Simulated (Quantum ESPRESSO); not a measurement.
# Te2W (Pmn2_1) in Quantum ESPRESSO: single point with PBE

Aim: the single point of Te2W with PBE.

Program: Quantum ESPRESSO 7.5. These are calculated values, not measurements. Logs are shortened: lines on timing, memory, paths and dates and some standing lists are left out, and cuts for length are marked.

### 1 Starting point

Symmetry: Pmn2_1, No. 31, orthorhombic system. The conventional cell has a = 3.496 Å, b = 6.282 Å, c = 14.070 Å, α = 90.00°, β = 90.00°, γ = 90.00°. W (site symmetry m) is surrounded by 6 Te at 2.71 to 2.82 Å and 2 W at 2.86 Å. W (site symmetry m) has 6 Te at 2.71 to 2.82 Å and 2 W at 2.86 Å as nearest neighbours. Te (site symmetry m) has 3 W at 2.71 to 2.72 Å as nearest neighbours. Te (site symmetry m) is surrounded by 3 W at 2.81 Å. Te (site symmetry m) is surrounded by 3 W at 2.71 Å. Around Te (site symmetry m) lie 3 W at 2.82 Å.

### 2 Single point, PBE

run.py reads:

```python
import numpy as np
from ase.calculators.espresso import Espresso, EspressoProfile
from ase.io import read

atoms = read('POSCAR')

input_data = {
    'control': {'calculation': 'scf', 'prefix': 'pwscf', 'outdir': './tmp', 'tprnfor': True, 'tstress': True, 'disk_io': 'nowf'},
    'system': {'ecutwfc': 55.0, 'ecutrho': 440.0, 'nbnd': 67, 'occupations': 'smearing', 'smearing': 'fd', 'degauss': 0.00367493},
    'electrons': {'conv_thr': 2.4e-09, 'electron_maxstep': 120, 'mixing_beta': 0.5},
}
pseudopotentials = {'W': 'W_pbe_v1.2.uspp.F.UPF', 'Te': 'Te_pbe_v1.uspp.F.UPF'}
profile = EspressoProfile(command='mpirun -n 2 pw.x -nk 2', pseudo_dir='pseudo')
dft = Espresso(profile=profile, input_data=input_data, pseudopotentials=pseudopotentials, kpts=(8, 5, 2), koffset=(0, 0, 0))
atoms.calc = dft

print(f'energy {atoms.get_potential_energy():.8f} eV')
print('forces (eV/A)')
print(np.round(atoms.get_forces(), 6))
print('stress (eV/A^3, Voigt)')
print(np.round(atoms.get_stress(), 8))
print(f'Fermi level {dft.get_fermi_level():.4f} eV')
```

POSCAR reads:

```
Te2W
1.0
    3.4960000000      0.0000000000      0.0000000000
    0.0000000000      6.2820000000      0.0000000000
    0.0000000000      0.0000000000     14.0700000000
W Te
4 8
Direct
    0.0000000000      0.9005000000      0.5000000000
    0.5000000000      0.0995000000      0.0000000000
    0.5000000000      0.5414000000      0.5149000000
    0.0000000000      0.4586000000      0.0149000000
    0.5000000000      0.8002000000      0.3600000000
    0.0000000000      0.1998000000      0.8600000000
    0.0000000000      0.8517000000      0.1107000000
    0.5000000000      0.1483000000      0.6107000000
    0.5000000000      0.3559000000      0.1551000000
    0.0000000000      0.6441000000      0.6551000000
    0.0000000000      0.2941000000      0.4035000000
    0.5000000000      0.7059000000      0.9035000000
```

Potentials or basis: SSSP 1.3 efficiency PBE.

Started as:

```console
$ OMP_NUM_THREADS=1 python run.py
```

What it wrote:

```text
energy -11545.88322267 eV
forces (eV/A)
[[-0.       -0.0948   -0.017303]
 [ 0.        0.0948   -0.017303]
 [ 0.        0.135008  0.003434]
 [ 0.       -0.135008  0.003434]
 [ 0.        0.052457 -0.439324]
 [ 0.       -0.052457 -0.439324]
 [ 0.        0.008334  0.167581]
 [ 0.       -0.008334  0.167581]
 [ 0.        0.074182  0.406531]
 [ 0.       -0.074182  0.406531]
 [ 0.       -0.008287 -0.120919]
 [ 0.        0.008287 -0.120919]]
stress (eV/A^3, Voigt)
[-0.01906646 -0.01958155 -0.02479944 -0.         -0.         -0.        ]
Fermi level 10.2734 eV
```

espresso.pwi:

```text
&CONTROL
   calculation      = 'scf'
   tstress          = .true.
   tprnfor          = .true.
   outdir           = './tmp'
   prefix           = 'pwscf'
   disk_io          = 'nowf'
   pseudo_dir       = 'pseudo'
/
&SYSTEM
   nbnd             = 67
   ecutwfc          = 55.0
   ecutrho          = 440.0
   occupations      = 'smearing'
   degauss          = 0.00367493
   smearing         = 'fd'
   ntyp             = 2
   nat              = 12
   ibrav            = 0
/
&ELECTRONS
   electron_maxstep = 120
   conv_thr         = 2.4e-09
   mixing_beta      = 0.5
/
&IONS
/
&CELL
/
&FCP
/
&RISM
/
ATOMIC_SPECIES
W 183.84 W_pbe_v1.2.uspp.F.UPF
Te 127.6 Te_pbe_v1.uspp.F.UPF

K_POINTS automatic
8 5 2  0 0 0

CELL_PARAMETERS angstrom
3.49600000000000 0.00000000000000 0.00000000000000
0.00000000000000 6.28200000000000 0.00000000000000
0.00000000000000 0.00000000000000 14.07000000000000

ATOMIC_POSITIONS angstrom
W 0.0000000000 5.6569410000 7.0350000000  
W 1.7480000000 0.6250590000 0.0000000000  
W 1.7480000000 3.4010748000 7.2446430000  
W 0.0000000000 2.8809252000 0.2096430000  
Te 1.7480000000 5.0268564000 5.0652000000  
Te 0.0000000000 1.2551436000 12.1002000000  
Te 0.0000000000 5.3503794000 1.5575490000  
Te 1.7480000000 0.9316206000 8.5925490000  
Te 1.7480000000 2.2357638000 2.1822570000  
Te 0.0000000000 4.0462362000 9.2172570000  
Te 0.0000000000 1.8475362000 5.6772450000  
Te 1.7480000000 4.4344638000 12.7122450000
```

espresso.pwo:

```text
This program is part of the open-source Quantum ESPRESSO suite
     for quantum simulation of materials; please cite
         "P. Giannozzi et al., J. Phys.:Condens. Matter 21 395502 (2009);
         "P. Giannozzi et al., J. Phys.:Condens. Matter 29 465901 (2017);
         "P. Giannozzi et al., J. Chem. Phys. 152 154105 (2020);
     in publications or presentations arising from this work. More details at

Warning: card &CELL ignored
Warning: card &FCP ignored
Warning: card &RISM ignored

     Message from routine setup:
     using ibrav=0 with symmetry is DISCOURAGED, use correct ibrav instead

     K-points division:     npool     =       2
     Subspace diagonalization in iterative solution of the eigenvalue problem:
     a serial algorithm will be used

     G-vector sticks info
     --------------------
     sticks:   dense  smooth     PW     G-vecs:    dense   smooth      PW
     Sum        2751    1371    403               324907   114899   17729

     Using Slab Decomposition

     bravais-lattice index     =            0
     lattice parameter (alat)  =       6.6065  a.u.
     unit-cell volume          =    2085.2592 (a.u.)^3
     number of atoms/cell      =           12
     number of atomic types    =            2
     number of electrons       =       104.00
     number of Kohn-Sham states=           67
     kinetic-energy cutoff     =      55.0000  Ry
     charge density cutoff     =     440.0000  Ry
     scf convergence threshold =      2.4E-09
     mixing beta               =       0.5000
     number of iterations used =            8  plain     mixing
     Exchange-correlation= SLA  PW   PBE  PBE
                           (   1   4   3   4   0   0   0)

     celldm(1)=   6.606483  celldm(2)=   0.000000  celldm(3)=   0.000000
     celldm(4)=   0.000000  celldm(5)=   0.000000  celldm(6)=   0.000000

     crystal axes: (cart. coord. in units of alat)
               a(1) = (   1.000000   0.000000   0.000000 )
               a(2) = (   0.000000   1.796911   0.000000 )
               a(3) = (   0.000000   0.000000   4.024600 )

     reciprocal axes: (cart. coord. in units 2 pi/alat)
               b(1) = (  1.000000  0.000000  0.000000 )
               b(2) = (  0.000000  0.556511  0.000000 )
               b(3) = (  0.000000  0.000000  0.248472 )

     PseudoPot. # 1 for W  read from file:
     W_pbe_v1.2.uspp.F.UPF
     Pseudo is Ultrasoft + core correction, Zval = 14.0
     Generated by new atomic code, or converted to UPF format
     Using radial grid of  923 points,  8 beta functions with:
                l(1) =   0
                l(2) =   0
                l(3) =   0
                l(4) =   1
                l(5) =   1
                l(6) =   2
                l(7) =   2
                l(8) =   3
     Q(r) pseudized with  6 coefficients,  rinner =    1.350   1.350   1.350
                                                       1.350   1.350   1.350
                                                       1.350

     PseudoPot. # 2 for Te read from file:
     Te_pbe_v1.uspp.F.UPF
     Pseudo is Ultrasoft + core correction, Zval =  6.0
     Generated by new atomic code, or converted to UPF format
     Using radial grid of  891 points,  5 beta functions with:
                l(1) =   0
                l(2) =   0
                l(3) =   1
                l(4) =   1
                l(5) =   2
     Q(r) pseudized with  6 coefficients,  rinner =    1.800   1.800   1.800
                                                       1.800   1.800

     atomic species   valence    mass     pseudopotential
     W                14.00   183.84000     W ( 1.00)
     Te                6.00   127.60000     Te( 1.00)

      4 Sym. Ops. (no inversion) found ( 2 have fractional translation)

   Cartesian axes

     site n.     atom                  positions (alat units)
         1        W      tau(   1) = (   0.0000000   1.6181181   2.0122998  )
         2        W      tau(   2) = (   0.5000000   0.1787926   0.0000000  )
         3        W      tau(   3) = (   0.5000000   0.9728475   2.0722663  )
         4        W      tau(   4) = (   0.0000000   0.8240633   0.0599665  )
         5        Te     tau(   5) = (   0.5000000   1.4378880   1.4488558  )
         6        Te     tau(   6) = (   0.0000000   0.3590228   3.4611556  )
         7        Te     tau(   7) = (   0.0000000   1.5304289   0.4455232  )
         8        Te     tau(   8) = (   0.5000000   0.2664819   2.4578229  )
         9        Te     tau(   9) = (   0.5000000   0.6395205   0.6242154  )
        10        Te     tau(  10) = (   0.0000000   1.1573902   2.6365152  )
        11        Te     tau(  11) = (   0.0000000   0.5284715   1.6239259  )
        12        Te     tau(  12) = (   0.5000000   1.2684393   3.6362257  )

     number of k points=    30  Fermi-Dirac smearing, width (Ry)=  0.0037
                       cart. coord. in units 2pi/alat
        k(    1) = (   0.0000000   0.0000000   0.0000000), wk =   0.0250000
        k(    2) = (   0.0000000   0.0000000  -0.1242360), wk =   0.0250000
        k(    3) = (   0.0000000   0.1113021   0.0000000), wk =   0.0500000
        k(    4) = (   0.0000000   0.1113021  -0.1242360), wk =   0.0500000
        k(    5) = (   0.0000000   0.2226043   0.0000000), wk =   0.0500000
        k(    6) = (   0.0000000   0.2226043  -0.1242360), wk =   0.0500000
[... 22 lines left out ...]
        k(   29) = (  -0.5000000   0.2226043   0.0000000), wk =   0.0500000
        k(   30) = (  -0.5000000   0.2226043  -0.1242360), wk =   0.0500000

     Dense  grid:   324907 G-vectors     FFT dimensions: (  48,  80, 180)

     Smooth grid:   114899 G-vectors     FFT dimensions: (  32,  60, 128)

     Initial potential from superposition of free atoms

     starting charge     103.5969, renormalised to     104.0000

     negative rho (up, down):  2.567E-01 0.000E+00
     Starting wfcs are   84 randomized atomic wfcs

     Self-consistent Calculation

     iteration #  1     ecut=    55.00 Ry     beta= 0.50
     Davidson diagonalization with overlap
     ethr =  1.00E-02,  avg # of iterations =  2.0

     Threshold (ethr) on eigenvalues was too large:
     Diagonalizing with lowered threshold

     Davidson diagonalization with overlap
     ethr =  8.56E-04,  avg # of iterations =  1.0

     negative rho (up, down):  2.678E-01 0.000E+00

     total energy              =    -848.18148459 Ry
     estimated scf accuracy    <       0.92650553 Ry

     iteration #  2     ecut=    55.00 Ry     beta= 0.50
     Davidson diagonalization with overlap
     ethr =  8.91E-04,  avg # of iterations =  3.2

     negative rho (up, down):  2.675E-01 0.000E+00

     total energy              =    -848.05915619 Ry
     estimated scf accuracy    <       4.59167447 Ry

     iteration #  3     ecut=    55.00 Ry     beta= 0.50
     Davidson diagonalization with overlap
     ethr =  8.91E-04,  avg # of iterations =  2.3
[... 78 lines left out ...]
     iteration # 12     ecut=    55.00 Ry     beta= 0.50
     Davidson diagonalization with overlap
     ethr =  8.39E-11,  avg # of iterations =  4.2

     negative rho (up, down):  2.765E-01 0.000E+00

     total energy              =    -848.60683892 Ry
     estimated scf accuracy    <       0.00000013 Ry

     iteration # 13     ecut=    55.00 Ry     beta= 0.50
     Davidson diagonalization with overlap
     ethr =  8.39E-11,  avg # of iterations =  2.1

     negative rho (up, down):  2.765E-01 0.000E+00

     End of self-consistent calculation

          k = 0.0000 0.0000 0.0000 ( 14301 PWs)   bands (ev):

   -63.9697 -63.9697 -63.9358 -63.9358 -28.3233 -28.3233 -28.2900 -28.2900
   -28.2359 -28.2359 -28.1109 -28.1109 -28.1094 -28.1094 -27.9195 -27.9195
    -3.2173  -2.9762  -2.1298  -1.7124  -1.1455  -0.9678  -0.9427  -0.7532
     3.8672   3.9416   4.1452   4.9525   5.1175   5.4169   5.8176   5.9029
     6.6100   7.5102   7.5610   7.5861   7.6688   7.6887   7.8043   8.1774
     8.4470   8.4540   8.7835   9.0147   9.2486   9.4676   9.6300   9.7770
     9.9232  10.1506  10.1535  10.2499  11.1163  11.2513  11.3538  11.4214
    11.4928  12.2315  12.2935  12.6138  12.7180  12.8741  13.3625  13.4394
    13.5882  13.8413  13.8910

          k = 0.0000 0.0000-0.1242 ( 14326 PWs)   bands (ev):

   -63.9697 -63.9697 -63.9358 -63.9358 -28.3233 -28.3233 -28.2900 -28.2900
   -28.2359 -28.2359 -28.1110 -28.1110 -28.1094 -28.1094 -27.9195 -27.9195
    -3.1156  -3.1156  -1.9014  -1.9014  -1.1105  -1.1105  -0.7972  -0.7972
     4.0124   4.0124   4.3365   4.3365   5.2090   5.2090   5.9818   5.9818
     7.1724   7.1724   7.5467   7.5467   7.6787   7.6787   7.9262   7.9262
     8.4781   8.4781   8.8206   8.8206   9.4801   9.4801   9.5548   9.5548
    10.1488  10.1488  10.1913  10.1913  11.1508  11.1508  11.4232  11.4232
    11.8586  11.8586  12.3912  12.3912  12.6579  12.6579  13.6770  13.6782
    13.7740  13.8167  13.8279
[... 325 lines left out ...]
          k =-0.5000 0.2226-0.1242 ( 14396 PWs)   bands (ev):

   -63.9513 -63.9513 -63.9500 -63.9500 -28.3841 -28.3841 -28.3787 -28.3787
   -28.1886 -28.1886 -28.1856 -28.1856 -27.9882 -27.9882 -27.9876 -27.9876
    -1.0180  -1.0180  -0.9379  -0.9379  -0.5356  -0.5356  -0.5185  -0.5185
     3.9297   3.9297   3.9723   3.9723   5.1994   5.1994   5.2390   5.2390
     6.3960   6.3960   6.6185   6.6185   7.3026   7.3026   7.5800   7.5800
     7.7263   7.7263   7.9566   7.9566   8.3182   8.3182   8.3710   8.3710
     9.0501   9.0501   9.1270   9.1270  11.5642  11.5642  11.6802  11.6802
    12.0319  12.0319  12.2053  12.2053  12.4733  12.4733  12.8184  12.8184
    13.6786  13.6787  14.0867

     the Fermi energy is    10.2734 ev

!    total energy              =    -848.60683894 Ry
     estimated scf accuracy    <          1.2E-09 Ry
     smearing contrib. (-TS)   =      -0.00138687 Ry
     internal energy E=F+TS    =    -848.60545207 Ry

     The total energy is F=E-TS. E is the sum of the following terms:
     one-electron contribution =    -397.97725070 Ry
     hartree contribution      =     237.09348335 Ry
     xc contribution           =    -280.85863269 Ry
     ewald contribution        =    -406.86305202 Ry

     convergence has been achieved in  13 iterations

     negative rho (up, down):  2.765E-01 0.000E+00

     Forces acting on atoms (cartesian axes, Ry/au):

     atom    1 type  1   force =    -0.00000000   -0.00368715   -0.00067297
     atom    2 type  1   force =     0.00000000    0.00368715   -0.00067297
     atom    3 type  1   force =     0.00000000    0.00525099    0.00013358
     atom    4 type  1   force =     0.00000000   -0.00525099    0.00013358
     atom    5 type  2   force =     0.00000000    0.00204026   -0.01708700
     atom    6 type  2   force =     0.00000000   -0.00204026   -0.01708700
     atom    7 type  2   force =     0.00000000    0.00032414    0.00651785
     atom    8 type  2   force =     0.00000000   -0.00032414    0.00651785
     atom    9 type  2   force =     0.00000000    0.00288524    0.01581154
     atom   10 type  2   force =     0.00000000   -0.00288524    0.01581154
     atom   11 type  2   force =     0.00000000   -0.00032230   -0.00470299
     atom   12 type  2   force =     0.00000000    0.00032230   -0.00470299

     Total force =     0.036357     Total SCF correction =     0.000084

     Computing stress (Cartesian axis) and pressure

     negative rho (up, down):  2.765E-01 0.000E+00
          total   stress  (Ry/bohr**3)                   (kbar)     P=       33.88
   0.00020766   0.00000000   0.00000000           30.55        0.00        0.00
   0.00000000   0.00021327   0.00000000            0.00       31.37        0.00
   0.00000000   0.00000000   0.00027010            0.00        0.00       39.73

=------------------------------------------------------------------------------=
   JOB DONE.
=------------------------------------------------------------------------------=
```

Run time: 6.2 min. Hardware: 2 MPI ranks of Intel Xeon 6975P-C (Granite Rapids), shared host; peak memory 2.8 GiB.

What came out:

```
Free energy            : -11545.8842 eV
Pressure               : 3.4 GPa
Largest force          : 0.442 eV/Å
Band gap on the k mesh : none (metal or under the smearing width)
```

Forces on the atoms (eV/Å):
```
W    0.000 -0.095 -0.017
W    0.000  0.095 -0.017
W    0.000  0.135  0.003
W    0.000 -0.135  0.003
Te   0.000  0.052 -0.439
Te   0.000 -0.052 -0.439
Te   0.000  0.008  0.168
Te   0.000 -0.008  0.168
Te   0.000  0.074  0.407
Te   0.000 -0.074  0.407
Te   0.000 -0.008 -0.121
Te   0.000  0.008 -0.121
```

Stress tensor (GPa, compression positive):
```
3.05 0.00 0.00
0.00 3.14 0.00
0.00 0.00 3.97
```

Caveat: this functional lacks dispersion, which binds the layers, so the pressure and a relaxed spacing across them are unreliable. Spin-orbit coupling is left out, which matters for the levels of Te, W.

### 3 For comparison

An earlier run on the cell as given: functional PBE; potentials or basis SSSP 1.3 efficiency PBE; cutoff 748 eV; density cutoff 5987 eV; k mesh 8 × 5 × 2; occupations fermi-dirac, width 0.05 eV; no spin polarisation.

- Pressure: 3.4 GPa
- Largest force: 0.442 eV/Å
- Band gap on the k mesh: none (metal or under the smearing width)
